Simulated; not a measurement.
**ZrFe2: a scan of SCF settings**

The cell (6 atoms) is ZrFe2 as an experimental structure (space group Fd-3m). The computed pressure is over 10 GPa in size, so the cell is far from the computed equilibrium volume. Source: COD entry 1523305, which need not be the ambient phase.

```xyz
6
Lattice="0.0000 3.5435 3.5435 3.5435 0.0000 3.5435 3.5435 3.5435 0.0000" Properties=species:S:1:pos:R:3 pbc="T T T"
Zr    3.5435    3.5435    3.5435
Zr    5.3152    5.3152    5.3152
Fe    0.8859    0.8859    0.8859
Fe    0.8859    2.6576    2.6576
Fe    2.6576    2.6576    0.8859
Fe    2.6576    0.8859    2.6576
```

Atoms are numbered from 1 in the order listed.

Theory: DFT, PBE, PAW, plane waves, scalar-relativistic in a development build ahead of 0.2.0.

```json
{
 "Plane-wave cutoff": "420 eV",
 "k-point mesh": "6×6×6 (Γ-centred)",
 "Occupations": "Gaussian smearing, 0.05 eV",
 "Valence electrons": "88",
 "Spin": "off"
}
```

The starting density is a sum of atomic densities corrected by a trained network, so it is already close to self-consistency.

Spin is off, though the compound may be magnetic.

Command:
```sh
dft run input.yaml --threads 2 --pin off --max-ram 5120MiB --backend cpu --events-out ev --progress --plain --runs-dir out
```

Machine: 2 threads of Intel(R) Xeon(R) Processor @ 2.50GHz (Skylake/Cascade Lake) (shared host).

One run per row. The search for lower states is off throughout, and rows that name a mixer don't switch to direct minimisation unless they say so. “A, then B” is a new run with the settings A changed by B. Counts include iterations that the program adds to test a close or to solve more bands, and some failed runs stop two short of their limit.

| settings | iteration limit | outcome | wall time (s) | result against the default run |
| --- | --- | --- | --- | --- |
| default SCF settings | default | converged in 7 iterations | 5.3 | reference |
| Anderson, β 0.5, backtracking line search | 50 | converged in 8 iterations | 6.5 | the same free energy |
| Methfessel–Paxton smearing, width 2.0 eV | 50 | converged in 7 iterations | 6.1 | free energy shifted by -73.0 meV/atom, zero-width estimate shifted by -7.1 meV/atom, so these numbers say nothing of the material, pressure -9.4 GPa against -12.6 |
| Fermi–Dirac width 0.01 eV, no switch to direct minimisation | 50 | converged in 7 iterations | 5.8 | free energy shifted by +1.1 meV/atom, zero-width estimate shifted by +0.2 meV/atom |
| Gaussian smearing, width 0.15 eV | 50 | converged in 6 iterations | 4.7 | free energy shifted by -10.1 meV/atom, zero-width estimate shifted by -0.4 meV/atom, pressure -12.4 GPa against -12.6 |
| cutoff 120 eV | 50 | converged in 12 iterations | 3 | free energy shifted by +154711 meV/atom, so these numbers say nothing of the material, pressure -114.5 GPa against -12.6 |
| iteration limit 8 | 8 | converged in 7 iterations | 6.2 | the same free energy |
| linear mixing, β 0.4, Kerker | 50 | not converged after 50 iterations | 46 | cycles |
| linear mixing, β 0.4, Kerker, then preconditioner removed | 50 | not converged after 50 iterations | 140 | cycles |
| linear mixing, β 0.4, Kerker, then β lowered to 0.1 | 50 | not converged after 50 iterations | 19 | slow |
| linear mixing, β 0.4, Kerker, then mixing history raised to 8 | 50 | converged in 8 iterations | 6.1 | the same free energy |
| linear mixing, β 0.4, Kerker, then a switch to direct minimisation allowed after 20 iterations, with a limit of 50 | 50 | converged in 28 iterations | 57 | the same free energy |
| fixed occupations | 50 | converged in 8 iterations | 8.2 | free energy shifted by +5.1 meV/atom, zero-width estimate shifted by +3.7 meV/atom, but the bands overlap, so whole fillings don't suit this cell, pressure -12.5 GPa against -12.6 |
| linear mixing, β 0.7, no preconditioner | 50 | cut off at the time limit after 33 iterations | 170 | cycles |

With the default settings (MSR1 mixing, preconditioner Kerker) the run converges, with no gap on the k-mesh. At the default threshold and band count the same state takes 7 iterations at best (“default SCF settings”) and 28 at worst (“linear mixing, β 0.4, Kerker, then a switch to direct minimisation allowed after 20 iterations, with a limit of 50”). 4 of 14 runs gave no result.
